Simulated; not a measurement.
**Cs3H5Pt: Electric field gradients**

The cell is a computed structure from the Materials Project (it need not be an observed phase), atoms as given.

```
Cs H Pt
1.0
     8.16377    0.00000    0.00000
     0.00000    8.16377    0.00000
     0.00000    0.00000    6.24676
Cs H Pt
6 10 2
Direct
  0.50000 0.50000 0.00000
  0.00000 0.00000 0.00000
  0.18451 0.68451 0.50000
  0.81549 0.31549 0.50000
  0.68451 0.81549 0.50000
  0.31549 0.18451 0.50000
  0.50000 0.50000 0.50000
  0.00000 0.00000 0.50000
  0.60208 0.10208 0.81498
  0.39792 0.89792 0.81498
  0.10208 0.39792 0.81498
  0.89792 0.60208 0.81498
  0.39792 0.89792 0.18502
  0.60208 0.10208 0.18502
  0.89792 0.60208 0.18502
  0.10208 0.39792 0.18502
  0.50000 0.00000 0.00000
  0.00000 0.50000 0.00000
```

Atoms are numbered from 1 in the order listed; like atoms form one site, named after its first atom.

Level of theory: DFT, r2SCAN, plane waves and PAW, scalar-relativistic, 500 eV cutoff, Γ-centred 4×4×6 k-points, Fermi–Dirac smearing 0.05 eV.

Conventions: |V_zz| ≥ |V_yy| ≥ |V_xx|, η = (V_xx − V_yy)/V_zz, C_Q = eQV_zz/h. Directions are in the Cartesian axes of the cell vectors above, for the atom listed; none is given where the gradient is under 0.02 or η is above 0.95.

```
site  first atom                               first shell  V_zz (10²¹ V/m²)     η  direction of V_zz (x, y, z)
 Cs1           1                       10 H at 3.12–3.55 Å             -2.85  0.00               0.00 0.00 1.00
 Cs3           3                        8 H at 2.98–3.15 Å             -4.07  0.48              0.71 -0.71 0.00
  H7           7                       6 Cs at 2.98–3.12 Å            -0.029  0.00               0.00 0.00 1.00
  H9           9  1 Pt at 1.65 Å; also 3 Cs at 3.13–3.15 Å              1.28  0.04             -0.50 -0.50 0.71
  Pt          17                             4 H at 1.65 Å              70.6  0.06              0.71 -0.71 0.00
```

An axis of threefold or higher order runs through Cs1 and H7, so V_zz lies along it and η is zero. At H9 V_zz points along its bond to Pt (within 1°).

Spin–orbit coupling is left out, which by the program's warning shifts gradients at and beside heavy atoms such as Pt by some per cent, and by up to a factor of two. With these PAW files V_zz is typically within 2 to 3 % of all-electron values, but misses above 10 % occur on Pt.

Hardware: 1 thread of Arm Neoverse V2 (aarch64; 32 cores open to the job, memory cap 2.5 GiB, no GPU), a shared host with a load of 0.7 a core. Wall time 2 min, CPU time 2 min, peak memory 1.7 GiB.
